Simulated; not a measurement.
A plane-wave DFT run (scalar-relativistic PAW potentials unless the input names others): input and command.

```yaml
crystal:
  lattice:
    - [6.7279219151, -1.6550596062, -0.13635146]
    - [6.7279219151, 1.6550596062, -0.13635146]
    - [-1.5794183456, 0.0, 8.1358418264]
  atoms:
    - { symbol: Hf, position: [0.969636052, 0.969636052, 0.1992593035] }
    - { symbol: Hf, position: [0.3600617976, 0.3600617976, 0.5222900243] }
    - { symbol: Hf, position: [0.304873941, 0.304873941, 0.8664863442] }
    - { symbol: Hf, position: [0.6947759829, 0.6947759829, 0.1279815513] }
    - { symbol: Hf, position: [0.6345743855, 0.6345743855, 0.4807035021] }
    - { symbol: Hf, position: [0.0334832218, 0.0334832218, 0.8136356721] }
    - { symbol: "N", position: [0.4618565638, 0.4618565638, 0.348784053] }
    - { symbol: "N", position: [0.8330935056, 0.8330935056, 0.0353789881] }
    - { symbol: "N", position: [0.8810436025, 0.8810436025, 0.7106114311] }
    - { symbol: "N", position: [0.2060057532, 0.2060057532, 0.6234633799] }
    - { symbol: "N", position: [0.1224361216, 0.1224361216, 0.2724234354] }
    - { symbol: "N", position: [0.1732339723, 0.1732339723, 0.9672063487] }
    - { symbol: O, position: [0.7881448675, 0.7881448675, 0.3808745958] }
    - { symbol: O, position: [0.5359901307, 0.5359901307, 0.6605762571] }
    - { symbol: O, position: [0.500791102, 0.500791102, 0.9903271133] }
basis:
  ecutwfc: 420
kpoints:
  mp_grid: { grid: [8, 8, 4] }
hamiltonian:
  xc: pbesol
scf:
  occupations: { method: gaussian, width: 0.02 }
  max_iter: 80
output:
  forces: true
  eigenvalues: true
  stress: true
magnetization:
  spin_polarized: many
```

```bash
dft run input.yaml --threads 4 --pin off --max-ram 7168MiB --backend cpu --events-out ev --progress --plain --runs-dir out
```

**Question.** What will the program do with this input?

**Answer.** The program refuses it, because of a value of the wrong type (magnetization.spin_polarized: not typed → "many"). Without that key it is accepted.

Abridged log:
```
Error: YAML parse error: error: line 36 column 19: invalid boolean (strict mode expects true/false)
  --> <input>:36:19
   |
34 |   stress: true
35 | magnetization:
36 |   spin_polarized: many
   |                   ^ invalid boolean (strict mode expects true/false)
```